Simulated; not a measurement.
LiH: the effect of functional

LiH:

```
Li H
1.0
     0.00000    1.99517    1.99517
     1.99517    0.00000    1.99517
     1.99517    1.99517    0.00000
Li H
1 1
Cartesian
  0.0000 0.0000 0.0000
  1.9952 1.9952 1.9952
```

The cell isn't the ideal one: volume scaled by 0.94.

Alike in all runs:

- Program: an electronic-structure code
- Task: single point
- Potentials or basis: all-electron LAPW, scalar-relativistic
- Basis error allowed: 0.001 eV/atom
- k mesh: 11 × 11 × 11
- Occupations: fermi-dirac, width 0.05 eV
- Spin: no spin polarisation

```csv
functional,cutoff,gap on the mesh (eV),pressure (GPa)
LDA,182 eV (chosen from the basis error),?,?
PBEsol,182 eV (chosen from the basis error),2.94,-0.3
r2SCAN,183 eV (chosen from the basis error),3.83,0.4
```

Question: What does the run with functional LDA give?

Answer: gap on the mesh 2.81 eV; pressure -2.2 GPa.

Caveats: an odd mesh through Γ misses points on the zone boundary, where band edges often lie.

Wall time of the runs with 2 atoms in the input: LDA single point, 1.5 s; PBEsol single point, 1.6 s; r2SCAN single point, 2.2 s. They ran on one thread of Arm Neoverse V1. This isn't a like-for-like benchmark. The hosts were shared with other jobs. The program was a development build.
